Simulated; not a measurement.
Set up this calculation, as the native input.

| Property | Result |
| --- | --- |
| Task | single point |
| Functional | HSE06 form with a typed share of exact exchange |
| Potentials or basis | built-in PAW |
| Cutoff | 420 eV (not typed: the program's choice for these potentials) |
| k mesh | 4 × 4 × 3 |
| Occupations | fermi-dirac, width 0.05 eV |
| Spin | no spin polarisation |
| Screening (1/Å) | 0.15 |
| Share of exact exchange | 0.25 |

The system is TiSe.

```xyz
4
Lattice="4.1784 0.0000 0.0000 0.0000 4.1784 0.0000 0.0000 0.0000 5.9844" Properties=species:S:1:pos:R:3 pbc="T T T"
Se    0.0000    2.0892    4.5515
Se    2.0892    0.0000    1.4329
Ti    0.0000    0.0000    0.0000
Ti    2.0892    2.0892    0.0000
```

The cell comes from a database or a generator and needn't be the stable form of this composition.

The input as run:

input

```
crystal:
  lattice:
    - [4.178357, 0.0, 0.0]
    - [0.0, 4.178357, 0.0]
    - [0.0, 0.0, 5.984423]
  atoms:
    - { symbol: Se, position: [0.0, 0.5, 0.760556] }
    - { symbol: Se, position: [0.5, 0.0, 0.239444] }
    - { symbol: Ti, position: [0.0, 0.0, 0.0] }
    - { symbol: Ti, position: [0.5, 0.5, 0.0] }
hamiltonian:
  xc:
    exchange: pbe
    correlation: pbe
    exx: { coeff: 0.25, omega: 0.15 }
  pseudopotentials: { kind: paw }
kpoints:
  mp_grid: { grid: [4, 4, 3] }
scf:
  occupations: { method: fermi_dirac, width: 0.05 }
output:
  forces: true
  stress: true
  eigenvalues: true
  write_density: true
  write_potential: true
  elf: true
  volumetric_format: npy
```

Results of the run:

- Pressure: -1.9 GPa
- Largest force: 0.256 eV/Å
- Band gap on the k mesh: none (metal or under the smearing width)

Caveat: the k mesh is coarse (spacing up to 0.38 Å⁻¹), so the values aren't converged, least of all with exact exchange; the PAW data sets come from PBE, with cores solved anew for the run's functional, which leaves a small shift of forces and pressure; the thresholds are loose for stress.

Run time: 60 s on 1 × NVIDIA H100 80GB HBM3 with 2 threads of AMD EPYC 7R13 Processor (Zen 3) (shared host), peak memory 2.2 GiB.
